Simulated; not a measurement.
Write the native input for the program that does the following.

* Task: single point
* Functional: PBE
* Potentials or basis: all-electron LAPW, scalar-relativistic
* Cutoff: 361 eV (chosen from the basis error)
* Basis error allowed: 0.001 eV/atom
* k mesh: 7 × 7 × 5
* Occupations: fermi-dirac, width 0.05 eV
* Spin: no spin polarisation

Crystal: ZrO2.

```xyz
6
Lattice="3.5961 0.0000 0.0000 0.0000 3.5961 0.0000 0.0000 0.0000 5.1770" Properties=species:S:1:pos:R:3 pbc="T T T"
Zr    1.7988    1.8063    2.5444
Zr   -0.0071   -0.0347   -0.0185
O     1.7808    0.0053    4.0690
O     1.7745    0.0166    1.5411
O    -0.0264    1.7877    3.6150
O    -0.0502    1.8031    1.1014
```

The cell isn't the ideal one: atoms moved at random, drawn with an rms of 0.05 Å.

These files were run (other wordings do the same):

input.yaml

```yaml
crystal:
  lattice:
    - [3.5961, 0.0, 0.0]
    - [0.0, 3.5961, 0.0]
    - [0.0, 0.0, 5.177]
  atoms:
    - { symbol: Zr, position: [0.500196, 0.502295, 0.491486] }
    - { symbol: Zr, position: [-0.001972, -0.009643, -0.003568] }
    - { symbol: O, position: [0.495197, 0.001476, 0.785973] }
    - { symbol: O, position: [0.493453, 0.004605, 0.297679] }
    - { symbol: O, position: [-0.007349, 0.497117, 0.698285] }
    - { symbol: O, position: [-0.013949, 0.501417, 0.212755] }
kpoints:
  mp_grid: { grid: [7, 7, 5] }
scf:
  occupations: { method: fermi_dirac, width: 0.05 }
hamiltonian:
  xc: pbe
  pseudopotentials: { kind: all_electron, lapw: { basis_error: 0.001 } }
output:
  forces: true
  stress: true
  eigenvalues: true
  populations: true
```

Potentials or basis: all-electron LAPW, scalar-relativistic.

Run with:

```bash
$ dft run input.yaml --threads 4 --pin off --max-ram 12288MiB --backend cpu --events-out ev --progress --plain --runs-dir out
```

Results of the run:

```
Pressure               : 4.9 GPa
Largest force          : 1.098 eV/Å
Band gap on the k mesh : 3.92 eV, indirect (least direct gap 4.01 eV)
Loewdin charges        : Zr +1.46, +1.48; O -0.69, -0.68 e
```

Caveat: an odd mesh through Γ misses points on the zone boundary, where band edges often lie.

It took 2.1 min on 4 threads of Intel(R) Xeon(R) Processor @ 2.70GHz, on a shared host, peak memory 1.3 GiB.
